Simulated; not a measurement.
**Relaxation of MgAu**

These are results of an electronic-structure code, DFT r2SCAN, scalar-relativistic, plane waves, PAW, not measurements. Run with 500 eV cutoff, 12×12×12 k-mesh, Gaussian smearing of 0.10 eV, no spin polarisation.

What was changed in CdAu: Cd → Mg on all its sites, cell and atoms relaxed.

Spin–orbit coupling is left out, which can shift energies with elements as heavy as these.

Command:

```bash
dft run input.yaml --threads 1 --pin off --max-ram 2560MiB --backend cpu --events-out ev --progress --plain --runs-dir out
```

Input:

```yaml
crystal:
  lattice:
    - [3.3281652082, 0.0, 0.0]
    - [0.0, 3.3281652082, 0.0]
    - [0.0, 0.0, 3.3281652082]
  atoms:
    - { symbol: Mg, position: [0.5, 0.5, 0.5] }
    - { symbol: Au, position: [0.0, 0.0, 0.0] }
basis:
  ecutwfc: 500
kpoints:
  mp_grid: { grid: [12, 12, 12] }
hamiltonian:
  xc: r2scan
scf:
  occupations: { method: gaussian, width: 0.1 }
output:
  forces: true
  stress: true
  eigenvalues: true
relax:
  adjacent_minimum: "off"
  f_tol: 0.01
  max_steps: 60
  cell: { stress_tol: 0.1 }
```

F is the free energy. Steps run on the plane waves of an earlier cell, but the last one, and at times one on the way, on a freshly chosen basis, so a repeated geometry can differ a little in energy.

Steps:

```tsv
step	F − F(1) (eV)	largest force component (eV/Å)	V (Å³/atom)	P (GPa)
1	0.0000	0.000	18.433	-4.15
2	-0.0103	0.000	16.830	3.94
3	-0.0257	0.000	17.574	-0.36
4	-0.0258	0.000	17.509	-0.03
5	-0.0253	0.000	17.509	-0.03
```

Relaxed structure:

```xyz
2
Lattice="3.2716 0.0000 0.0000 0.0000 3.2716 0.0000 0.0000 0.0000 3.2716" Properties=species:S:1:pos:R:3 pbc="T T T"
Mg    1.6358    1.6358    1.6358
Au    0.0000    0.0000    0.0000
```

The structure is cubic, space group Pm-3m (No. 221). The conventional cell has a = 3.272 Å, b = 3.272 Å, c = 3.272 Å, α = 90.00°, β = 90.00°, γ = 90.00°. Mg (site symmetry m-3m) is surrounded by 8 Au at 2.83 Å. Around Au (site symmetry m-3m) lie 8 Mg at 2.83 Å.

The run converged. Time: 34 s on 1 thread of Arm Neoverse V2, on a shared host, peak memory 0.42 GiB.